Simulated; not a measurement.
Level of theory: DFT PBE, scalar-relativistic, plane waves, PAW.

Levels along Γ–X–S–Y–Γ–Z–U–R–T–Z | X–U | Y–T | S–R, in eV from the Fermi level, sorted by energy at each point. Points in fractions of the primitive reciprocal vectors: Γ (0.000 0.000 0.000), X (0.500 0.000 0.000), S (0.500 0.500 0.000), Y (0.000 0.500 0.000), Z (0.000 0.000 0.500), U (0.500 0.000 0.500), R (0.500 0.500 0.500), T (0.000 0.500 0.500).
| point | k (1/Å, with 2π) | band 19 | band 20 | band 21 | band 22 | band 23 | band 24 | band 25 |
| --- | --- | --- | --- | --- | --- | --- | --- | --- |
| Γ | 0.000 | -2.99 | -2.13 | -1.76 | -1.15 | 0.03 | 1.77 | 4.00 |
| - | 0.156 | -3.10 | -2.16 | -1.77 | -1.00 | 0.09 | 1.75 | 3.84 |
| - | 0.312 | -3.32 | -2.26 | -1.73 | -0.61 | 0.25 | 1.69 | 3.41 |
| - | 0.468 | -3.44 | -2.49 | -1.53 | -0.13 | 0.49 | 1.56 | 2.97 |
| - | 0.624 | -3.22 | -2.72 | -1.12 | 0.37 | 0.73 | 1.40 | 2.59 |
| - | 0.780 | -2.73 | -2.71 | -0.56 | 0.85 | 0.86 | 1.29 | 2.28 |
| - | 0.937 | -2.47 | -2.28 | 0.04 | 0.80 | 1.29 | 1.35 | 1.99 |
| X | 1.093 | -2.22 | -2.22 | 0.54 | 0.54 | 1.67 | 1.67 | 1.71 |
| - | 1.189 | -2.27 | -2.27 | 0.46 | 0.46 | 1.50 | 1.50 | 1.98 |
| - | 1.286 | -2.40 | -2.40 | 0.28 | 0.28 | 1.40 | 1.40 | 2.36 |
| - | 1.382 | -2.60 | -2.60 | 0.05 | 0.05 | 1.36 | 1.36 | 2.78 |
| - | 1.478 | -2.83 | -2.83 | -0.14 | -0.14 | 1.36 | 1.36 | 3.19 |
| - | 1.575 | -3.09 | -3.09 | -0.25 | -0.25 | 1.38 | 1.38 | 3.46 |
| - | 1.671 | -3.38 | -3.38 | -0.29 | -0.29 | 1.42 | 1.42 | 3.45 |
| S | 1.768 | -3.66 | -3.66 | -0.30 | -0.30 | 1.44 | 1.44 | 3.40 |
| - | 1.924 | -3.62 | -3.62 | -0.45 | -0.45 | 1.35 | 1.35 | 3.53 |
| - | 2.080 | -3.55 | -3.55 | -0.89 | -0.89 | 1.30 | 1.30 | 3.73 |
| - | 2.236 | -3.29 | -3.29 | -1.45 | -1.45 | 1.38 | 1.38 | 3.57 |
| - | 2.392 | -2.96 | -2.96 | -1.94 | -1.94 | 1.56 | 1.56 | 3.11 |
| - | 2.548 | -2.64 | -2.64 | -2.28 | -2.28 | 1.84 | 1.84 | 2.74 |
| - | 2.704 | -2.68 | -2.68 | -2.30 | -2.30 | 2.14 | 2.14 | 2.54 |
| Y | 2.860 | -2.88 | -2.88 | -2.22 | -2.22 | 2.26 | 2.26 | 2.51 |
| - | 2.957 | -3.20 | -2.62 | -2.27 | -2.13 | 1.92 | 2.17 | 2.64 |
| - | 3.053 | -3.19 | -2.46 | -2.23 | -2.02 | 1.67 | 1.79 | 3.00 |
| - | 3.150 | -3.05 | -2.45 | -2.09 | -1.93 | 1.38 | 1.55 | 3.33 |
| - | 3.246 | -2.69 | -2.56 | -1.86 | -1.85 | 0.95 | 1.57 | 3.60 |
| - | 3.342 | -2.75 | -2.40 | -1.80 | -1.56 | 0.54 | 1.65 | 3.82 |
| - | 3.439 | -2.92 | -2.20 | -1.77 | -1.29 | 0.19 | 1.74 | 3.95 |
| Γ | 3.535 | -2.99 | -2.13 | -1.76 | -1.15 | 0.03 | 1.77 | 4.00 |
| - | 3.646 | -3.02 | -2.07 | -1.75 | -1.20 | 0.14 | 1.72 | 3.98 |
| - | 3.757 | -3.14 | -2.00 | -1.73 | -1.32 | 0.46 | 1.49 | 3.83 |
| - | 3.868 | -3.38 | -1.98 | -1.74 | -1.52 | 0.94 | 1.05 | 3.19 |
| - | 3.978 | -3.51 | -1.97 | -1.77 | -1.77 | 0.51 | 1.51 | 2.43 |
| - | 4.089 | -3.27 | -2.04 | -1.93 | -1.82 | 0.00 | 1.68 | 2.09 |
| - | 4.200 | -2.80 | -2.31 | -1.85 | -1.85 | -0.39 | 1.08 | 2.58 |
| Z | 4.311 | -2.60 | -2.46 | -1.86 | -1.80 | -0.55 | 0.84 | 2.79 |
| - | 4.467 | -2.77 | -2.14 | -2.11 | -1.76 | -0.46 | 0.87 | 2.56 |
| - | 4.623 | -2.88 | -2.68 | -1.76 | -1.64 | -0.36 | 0.90 | 2.05 |
| - | 4.779 | -3.27 | -3.03 | -1.47 | -1.46 | -0.38 | 0.87 | 1.50 |
| - | 4.935 | -3.31 | -3.06 | -1.21 | -1.18 | -0.47 | 0.74 | 1.02 |
| - | 5.091 | -3.36 | -2.93 | -0.91 | -0.77 | -0.50 | 0.51 | 0.70 |
| - | 5.247 | -3.05 | -2.89 | -0.55 | -0.37 | -0.31 | 0.20 | 0.62 |
| U | 5.403 | -2.92 | -2.92 | -0.20 | -0.20 | -0.17 | -0.17 | 1.06 |
| - | 5.500 | -2.90 | -2.90 | -0.54 | -0.54 | 0.13 | 0.13 | 1.06 |
| - | 5.596 | -2.85 | -2.85 | -0.94 | -0.94 | 0.38 | 0.38 | 1.05 |
| - | 5.693 | -2.77 | -2.77 | -1.39 | -1.39 | 0.58 | 0.58 | 1.04 |
| - | 5.789 | -2.69 | -2.69 | -1.86 | -1.86 | 0.72 | 0.72 | 1.04 |
| - | 5.886 | -2.66 | -2.66 | -2.30 | -2.30 | 0.81 | 0.81 | 1.05 |
| - | 5.982 | -2.90 | -2.90 | -2.46 | -2.46 | 0.87 | 0.87 | 1.06 |
| R | 6.078 | -3.12 | -3.12 | -2.46 | -2.46 | 0.89 | 0.89 | 1.06 |
| - | 6.234 | -2.95 | -2.95 | -2.54 | -2.54 | 0.59 | 0.59 | 1.41 |
| - | 6.391 | -2.93 | -2.93 | -2.52 | -2.52 | 0.43 | 0.43 | 1.72 |
| - | 6.547 | -3.30 | -3.30 | -2.19 | -2.19 | 0.46 | 0.46 | 1.91 |
| - | 6.703 | -3.21 | -3.21 | -1.85 | -1.85 | 0.51 | 0.51 | 2.07 |
| - | 6.859 | -2.98 | -2.98 | -1.58 | -1.58 | 0.48 | 0.48 | 2.28 |
| - | 7.015 | -2.73 | -2.73 | -1.42 | -1.42 | 0.41 | 0.41 | 2.52 |
| T | 7.171 | -2.63 | -2.63 | -1.37 | -1.37 | 0.38 | 0.38 | 2.65 |
| - | 7.268 | -2.68 | -2.53 | -1.61 | -1.20 | 0.23 | 0.55 | 2.61 |
| - | 7.364 | -2.69 | -2.39 | -1.90 | -1.13 | 0.10 | 0.72 | 2.62 |
| - | 7.460 | -2.69 | -2.23 | -2.20 | -1.16 | -0.02 | 0.86 | 2.66 |
| - | 7.557 | -2.68 | -2.48 | -2.07 | -1.29 | -0.17 | 0.92 | 2.71 |
| - | 7.653 | -2.72 | -2.66 | -1.93 | -1.50 | -0.34 | 0.91 | 2.75 |
| - | 7.750 | -2.62 | -2.61 | -1.84 | -1.73 | -0.49 | 0.86 | 2.78 |
| Z | 7.846 | -2.60 | -2.46 | -1.86 | -1.80 | -0.55 | 0.84 | 2.79 |
| X | 7.846 | -2.22 | -2.22 | 0.54 | 0.54 | 1.67 | 1.67 | 1.71 |
| - | 7.957 | -2.33 | -2.33 | 0.55 | 0.55 | 1.58 | 1.58 | 1.63 |
| - | 8.068 | -2.61 | -2.61 | 0.58 | 0.58 | 1.33 | 1.33 | 1.44 |
| - | 8.178 | -2.98 | -2.98 | 0.56 | 0.56 | 0.98 | 0.98 | 1.21 |
| - | 8.289 | -3.23 | -3.23 | 0.40 | 0.40 | 0.58 | 0.58 | 1.08 |
| - | 8.400 | -3.16 | -3.16 | 0.13 | 0.13 | 0.20 | 0.20 | 1.05 |
| - | 8.511 | -3.00 | -3.00 | -0.10 | -0.10 | -0.07 | -0.07 | 1.06 |
| U | 8.621 | -2.92 | -2.92 | -0.20 | -0.20 | -0.17 | -0.17 | 1.06 |
| Y | 8.621 | -2.88 | -2.88 | -2.22 | -2.22 | 2.26 | 2.26 | 2.51 |
| - | 8.732 | -2.98 | -2.98 | -2.16 | -2.16 | 2.18 | 2.18 | 2.52 |
| - | 8.843 | -3.23 | -3.23 | -2.00 | -2.00 | 1.96 | 1.96 | 2.55 |
| - | 8.954 | -3.44 | -3.44 | -1.82 | -1.82 | 1.63 | 1.63 | 2.58 |
| - | 9.065 | -3.27 | -3.27 | -1.64 | -1.64 | 1.23 | 1.23 | 2.61 |
| - | 9.175 | -2.98 | -2.98 | -1.49 | -1.49 | 0.82 | 0.82 | 2.63 |
| - | 9.286 | -2.73 | -2.73 | -1.40 | -1.40 | 0.50 | 0.50 | 2.65 |
| T | 9.397 | -2.63 | -2.63 | -1.37 | -1.37 | 0.38 | 0.38 | 2.65 |
| S | 9.397 | -3.66 | -3.66 | -0.30 | -0.30 | 1.44 | 1.44 | 3.40 |
| - | 9.508 | -3.65 | -3.65 | -0.32 | -0.32 | 1.32 | 1.32 | 3.33 |
| - | 9.618 | -3.62 | -3.62 | -0.43 | -0.43 | 1.07 | 1.07 | 3.09 |
| - | 9.729 | -3.53 | -3.53 | -0.78 | -0.78 | 0.90 | 0.90 | 2.69 |
| - | 9.840 | -3.28 | -3.28 | -1.33 | -1.33 | 0.85 | 0.85 | 2.17 |
| - | 9.951 | -2.92 | -2.92 | -1.97 | -1.97 | 0.86 | 0.86 | 1.64 |
| - | 10.062 | -2.61 | -2.61 | -2.60 | -2.60 | 0.88 | 0.88 | 1.23 |
| R | 10.172 | -3.12 | -3.12 | -2.46 | -2.46 | 0.89 | 0.89 | 1.06 |

The cell has space group Pmmn, 6 atoms and 44 electrons in the valence of the PAW potentials, and holds 2 elements, among them Ru; it is relaxed at this level.

Cutoff 420 eV, k mesh 14×8×10. No spin polarisation.

**Question.** Which material gives these bands?

**Answer.** B2Ru, conventional cell a = 2.875 Å, b = 4.654 Å, c = 4.052 Å, α = 90.00°, β = 90.00°, γ = 90.00°. Other compounds weren't ruled out.

It was relaxed from a cell as deposited in COD.

Wall times with 6 atoms in the input, where recorded: PBE cell relaxation, 2.7 min; PBE single point, 3.9 min. They ran on one thread of Intel Xeon at 2.5 GHz (Skylake/Cascade Lake). Launch command: `dft run input.yaml --threads 1 --pin off --max-ram 2560MiB --backend cpu --events-out ev --progress --plain --runs-dir out`. The times give a sense of scale, and aren't a controlled comparison. The hosts were shared, and the program was a development build.
